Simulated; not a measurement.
# TaC: stress in a strained cell

TaC is deformed so: equal xx and yy strain of -2 %. What stress and forces result, by LAPW, PAW and all-electron datasets made for the crystal?

Computed with an electronic-structure code (DFT PBEsol, scalar-relativistic, unless a step's input says otherwise).

**1. The starting structure**

The structure is cubic, space group Fm-3m (No. 225). The conventional cell has a = 4.454 Å, b = 4.454 Å, c = 4.454 Å, α = 90.00°, β = 90.00°, γ = 90.00°. Ta (site symmetry m-3m) has 6 C at 2.23 Å as nearest neighbours. C (site symmetry m-3m) is surrounded by 6 Ta at 2.23 Å.

Coordinates:

```xyz
2
Lattice="0.0000 2.2270 2.2270 2.2270 0.0000 2.2270 2.2270 2.2270 0.0000" Properties=species:S:1:pos:R:3 pbc="T T T"
Ta    0.0000    0.0000    0.0000
C     2.2270    2.2270    2.2270
```

Atoms are numbered in the order of the input: Ta1, C2.

**2. After the deformation**

Space group Fm-3m before, I4/mmm after.

**3. All-electron LAPW**

input.yaml reads:

```yaml
crystal:
  lattice:
    - [0.0, 2.18246, 2.227]
    - [2.18246, 0.0, 2.227]
    - [2.18246, 2.18246, 0.0]
  atoms:
    - { symbol: Ta, position: [0.0, 0.0, 0.0] }
    - { symbol: C, position: [0.5, 0.5, 0.5] }
kpoints:
  mp_grid: { grid: [13, 13, 13] }
  band_path:
    path:
      - [0.0, 0.0, 0.0]
      - [0.0, 0.5, 0.5]
      - [0.25, 0.75, 0.5]
      - [0.0, 0.5, 0.0]
      - [0.0, 0.0, 0.0]
      - [0.5, 0.5, 0.0]
      - [0.37005, 0.62995, 0.0]
      - [-0.37005, 0.37005, 0.0]
      - [0.0, 0.0, 0.0]
    npoints: 5
scf:
  occupations: { method: fermi_dirac, width: 0.08 }
hamiltonian:
  xc: pbesol
  pseudopotentials: { kind: all_electron, lapw: { basis_error: 0.00025 } }
output:
  forces: true
  stress: true
  eigenvalues: true
```

Started as:

```bash
> dft run input.yaml --threads 1 --pin off --max-ram 3072MiB --backend cpu --events-out ev --progress --plain --runs-dir out
```

The log of the run (excerpt; [...] marks lines left out):

```text
LAPW: plane waves up to 10.267 Å⁻¹, error target 2.5e-4 eV per atom; small_component_spin mean_spin; C in spheres of 0.897 Å, 6 of its electrons in bands, Dirac shells []; Ta in spheres of 1.285 Å, 45 of its electrons in bands, Dirac shells []
[...]
Pseudopotentials: kind: all_electron
Pseudopotential: Ta, LAPW, valence charge 45, Koelling and Harmon's equation, gaussian nucleus
Pseudopotential: C, LAPW, valence charge 6, Koelling and Harmon's equation, gaussian nucleus
Functional definition: PBEsol
[...]
Crystal: 2 atoms, lattice volume = 21.215 Å³
Basis set: ecut = 401.6236538190075 eV, 371 PW (Γ), exchange–correlation at level 2
Bands: 31, of which v1, the nominal top of the filled ones, is band 26 counted from 1 (25 counted from 0)
Symmetry: 16 space group operations
Space group: I4/mmm (ITA 139), of the structure as read, at distance tolerance 2.8e-5 Å
k-points: 196 of 2197
[...]
SCF iter   1: F=—  HF=-425479.317930 eV  |F-HF|=—  |Δ(HF+E_count)|=         —  Δρ=1.41e-1  dr2=5.33e0  ethr=1.04e-2  ⟨swp⟩=2.0  Hψ=37257  notcnv=0
[...]
the basis was enlarged: its passes take 553.0 KiB over the memory plan, 1 of 1 planned eigensolver slots
[...]
SCF iter   9: F=-425477.319564 eV  HF=-425477.319564 eV  |F-HF|=1.96e-8  |Δ(HF+E_count)|=   9.48e-8  Δρ=1.39e-5  dr2=3.09e-8  ethr=1.78e-9  ⟨swp⟩=2.9  Hψ=18196  notcnv=0
[...]
NSCF: frozen V_eff on 41 k-points
SCF converged after 9 iterations
Free energy (F): -425477.319564 eV
[...]
E sigma→0 (E₀):  -425477.314329 eV
Entropy (-TS):   -0.010468 eV (-5.234 meV/atom)
Fermi energy:    26.102203 eV
[...]
--- Forces (eV/Å), atoms counted from 1 ---
  atom   1  Ta    -0.00000000     0.00000000     0.00000000
  atom   2  C      0.00000000     0.00000000     0.00000000
[...]
--- Stress (GPa, compression-positive) ---
       16.525264       0.000000       0.000000
        0.000000      16.525264       0.000000
        0.000000       0.000000       0.911059
  P = ⅓ Tr σ = 11.3205 GPa (113.205 kbar)
--- Band table (eV; the first three rows and the last of 196) ---
[...]
```

Run time: 54 s. Hardware: 1 thread of Arm Neoverse V2, shared host; peak memory 0.79 GiB.

This run gives: pressure 11.32 GPa; no gap.

**4. Frozen-core PAW**

input.yaml reads:

```yaml
crystal:
  lattice:
    - [0.0, 2.18246, 2.227]
    - [2.18246, 0.0, 2.227]
    - [2.18246, 2.18246, 0.0]
  atoms:
    - { symbol: Ta, position: [0.0, 0.0, 0.0] }
    - { symbol: C, position: [0.5, 0.5, 0.5] }
kpoints:
  mp_grid: { grid: [13, 13, 13] }
scf:
  occupations: { method: fermi_dirac, width: 0.08 }
hamiltonian:
  xc: pbesol
  pseudopotentials: { kind: paw }
output:
  forces: true
  stress: true
  eigenvalues: true
  efg: { contact_densities: true }
  write_density: true
  write_potential: true
  elf: true
  volumetric_format: npy
```

Started as:

```bash
> dft run input.yaml --threads 1 --pin off --max-ram 3072MiB --backend cpu --events-out ev --progress --plain --runs-dir out
```

The log of the run (excerpt; [...] marks lines left out):

```text
Ta: output.efg is read without spin–orbit coupling, which moves field gradients at and beside such atoms by some per cent and up to a factor of two; PAW files take it under magnetization.noncollinear and magnetization.spin_orbit
[...]
Pseudopotentials: kind: paw
Pseudopotential: Ta, paw, valence charge 13, recommended cutoff 420 eV (normal)
Pseudopotential: C, paw, valence charge 4, recommended cutoff 420 eV (normal)
[... 1 set-up line as earlier in the session ...]
[...]
Crystal: 2 atoms, lattice volume = 21.215 Å³
Basis set: ecut = 420 eV, 411 PW (Γ), exchange–correlation on 48×48×48 points (8 copies of the dense FFT grid, shifted against one another)
Bands: 13, of which v1, the nominal top of the filled ones, is band 9 counted from 1 (8 counted from 0)
[... 2 set-up lines as earlier in the session ...]
k-points: 196 of 2197
[...]
--- Forces (eV/Å), atoms counted from 1 ---
  atom   1  Ta    -0.00000000     0.00000000     0.00000000
  atom   2  C      0.00000000     0.00000000     0.00000000
[...]
--- Stress (GPa, compression-positive) ---
       16.886719       0.000000       0.000000
        0.000000      16.886719      -0.000000
        0.000000      -0.000000       1.127797
  P = ⅓ Tr σ = 11.6337 GPa (116.337 kbar)
--- PAW observables at the nuclei: V_zz in 10²¹ V/m², potentials from the cell's mean, atoms counted from 1 ---
  atom   1  Ta V_zz =   +10.312893   η = 0.0000   by run symmetry: allowed
            electrostatic potential = -14501.829348 V   contact ρ = 8144146.755573 e/Å³
  atom   2  C  V_zz =    +0.349184   η = 0.0000   by run symmetry: allowed
            electrostatic potential = -431.745672 V   contact ρ = 861.372587 e/Å³
--- Band table (eV; the first three rows and the last of 196) ---
  k-point 0: bands = ["-47.7981", "-14.0765", "-14.0610", "-14.0610", "5.7168", "19.1687", "19.4195", "19.4195", "20.2077", "20.3340", "20.3340", "21.2949", "21.6026"]
[...]
```

Wall time 4.7 s (1 thread of Arm Neoverse V2, shared host); peak memory 0.39 GiB.

In short: pressure 11.63 GPa; no gap; Vzz Ta1 10.31 (η = 0.00), C2 0.35 (η = 0.00) (10²¹ V/m²).

The fields are shown in the conventional cell of this run's space group, carried over from its grid by interpolation.

Density in a lattice plane of the grid's cell (edges 3.09 and 4.45 Å, at 0.000 of the third edge), which holds Ta and C.

Ten even steps from '0' (0.17 e/Å³) to '9' (4.57 e/Å³):
```
8996310000013699
9974100000001479
6542000000000245
2210000000000012
1000000000000000
1100000000000001
2111000000000111
3221000000000122
3332100000001233
3332100000001233
3332100000001233
3221000000000122
2111000000000111
1100000000000001
1000000000000000
2210000000000012
6542000000000245
9974100000001479
8996310000013699
6897310000013798
```
Columns run along the first of these edges and rows up along the second, over one cell in 16 and 20 even steps from the bottom left corner. Atoms in the plane (fractional): Ta at (0.00, 0.00), C at (0.00, 0.50).

ELF in the same plane.

Ten even steps from ' ' (0.00) to '@' (0.78):
```
::==%%@@##::..::--::..::##@@%%==
##%%@@%%++::..::--::..::++%%@@%%
%%%%##++::....::::::....::++##%%
====--::....::::::::::....::--==
------------::::::::::----------
######****==--::::::--==****####
@@@@@@@@%%**==--::--==**%%@@@@@@
####@@@@@@##++------++##@@@@@@##
..--##@@@@%%**==--==**%%@@@@##--
  ..**@@@@%%**==--==**%%@@@@**..
..--##@@@@%%**==--==**%%@@@@##--
####@@@@@@##++------++##@@@@@@##
@@@@@@@@%%**==--::--==**%%@@@@@@
######****==--::::::--==****####
------------::::::::::----------
====--::....::::::::::....::--==
%%%%##++::....::::::....::++##%%
##%%@@%%++::..::--::..::++%%@@%%
::==%%@@##::..::--::..::##@@%%==
  ..##@@##--..::--::..--##@@##..
```
Columns run along the first of these edges and rows up along the second, over one cell in 16 and 20 even steps from the bottom left corner. Atoms in the plane (fractional): Ta at (0.00, 0.00), C at (0.00, 0.50).

Both are smooth fields of the valence electrons: close to the nuclei they are not physical.

The highest ELF values outside the cores: 0.78 in the shell around C, 0.7 Å from C.

**5. Datasets made for this crystal**

input.yaml: that of step 4 with these lines changed.

```diff
@@ -14,3 +14,3 @@
   xc: pbesol
-  pseudopotentials: { kind: paw }
+  pseudopotentials: { kind: all_electron, datasets: crystal }
 output:
@@ -20,5 +20 @@
   efg: { contact_densities: true }
-  write_density: true
-  write_potential: true
-  elf: true
-  volumetric_format: npy
```

Started as:

```bash
> dft run input.yaml --threads 1 --pin off --max-ram 3072MiB --backend cpu --events-out ev --progress --plain --runs-dir out
```

The log of the run (excerpt; [...] marks lines left out):

```text
[...]
band count auto-derived: 22 (N_el = 31.0; filled up to band 16; 20 by the electrons, moments and atoms)
Ta: output.efg is read without spin–orbit coupling, which moves field gradients at and beside such atoms by some per cent and up to a factor of two; PAW files take it under magnetization.noncollinear and magnetization.spin_orbit
[...]
[... 1 set-up line as earlier in the session ...]
Pseudopotential: Ta, paw, valence charge 27, recommended cutoff 480 eV (normal), Koelling and Harmon's equation, gaussian nucleus
Pseudopotential: C, paw, valence charge 4, recommended cutoff 480 eV (normal), Koelling and Harmon's equation, gaussian nucleus
[... 1 set-up line as earlier in the session ...]
[...]
Crystal: 2 atoms, lattice volume = 21.215 Å³
Basis set: ecut = 480 eV, 531 PW (Γ), exchange–correlation on 48×48×48 points (8 copies of the dense FFT grid, shifted against one another)
[...]
  atom   1  Ta    -0.00000000     0.00000000    -0.00000000
  atom   2  C      0.00000000     0.00000000    -0.00000000
[...]
--- Stress (GPa, compression-positive) ---
       16.523249       0.000000       0.000000
        0.000000      16.523249       0.000000
        0.000000       0.000000       0.910553
  P = ⅓ Tr σ = 11.3190 GPa (113.190 kbar)
--- PAW observables at the nuclei: V_zz in 10²¹ V/m², potentials from the cell's mean, atoms counted from 1 ---
  atom   1  Ta V_zz =    +9.782140   η = 0.0000   by run symmetry: allowed
            electrostatic potential = -14498.812653 V   contact ρ = 8140167.083808 e/Å³
  atom   2  C  V_zz =    +0.351455   η = 0.0000   by run symmetry: allowed
            electrostatic potential = -430.943894 V   contact ρ = 861.519324 e/Å³
--- Band table (eV; the first three rows and the last of 196) ---
  k-point 0: bands = ["-42.4992", "-8.7732", "-8.7588", "-8.7588", "5.7332", "5.7401", "5.7421", "5.7421", "5.7953", "5.7970", "5.7970", "11.0405", "24.4913", "24.7424", "24.7424", "25.5405", "25.6675", "25.6675", "26.6131", "26.9195"]
[...]
```

It took 27 s on 1 thread of Arm Neoverse V2, shared host; peak memory 0.85 GiB.

Result: pressure 11.32 GPa; no gap; Vzz Ta1 9.78 (η = 0.00), C2 0.35 (η = 0.00) (10²¹ V/m²).

**6. Side by side**

Stress (GPa, compression positive):

```csv
method,xx,yy,zz,yz,xz,xy
LAPW,16.53,16.53,0.91,0.00,0.00,0.00
PAW,16.89,16.89,1.13,0.00,0.00,0.00
crystal datasets,16.52,16.52,0.91,0.00,0.00,0.00
```

| method | pressure (GPa) | Vzz Ta1 (10²¹ V/m²) | Vzz C2 (10²¹ V/m²) | SCF cycles, all passes |
| --- | --- | --- | --- | --- |
| LAPW | 11.32 | – | – | 9 |
| PAW | 11.63 | 10.31 | 0.35 | 6 |
| crystal datasets | 11.32 | 9.78 | 0.35 | 10 |

**7. Outcome**

| quantity | value |
| --- | --- |
| pressure | LAPW 11.32, PAW 11.63, crystal datasets 11.32 GPa |
| largest shear or deviatoric stress (LAPW) | 10.41 GPa |

**Reading.** The largest part of the stress beyond the pressure is 10.41 GPa in size, in the zz component; the atoms are carried along and not relaxed. No run of the undeformed cell stands beside it, so the pressure holds what the given cell had before the change. PAW: stress within 0.36 GPa of LAPW. Crystal datasets: stress within 0.01 GPa of LAPW. Spin-orbit coupling is left out, though the cell holds Ta; in elements this heavy it can shift bands and gaps by tenths of an eV.
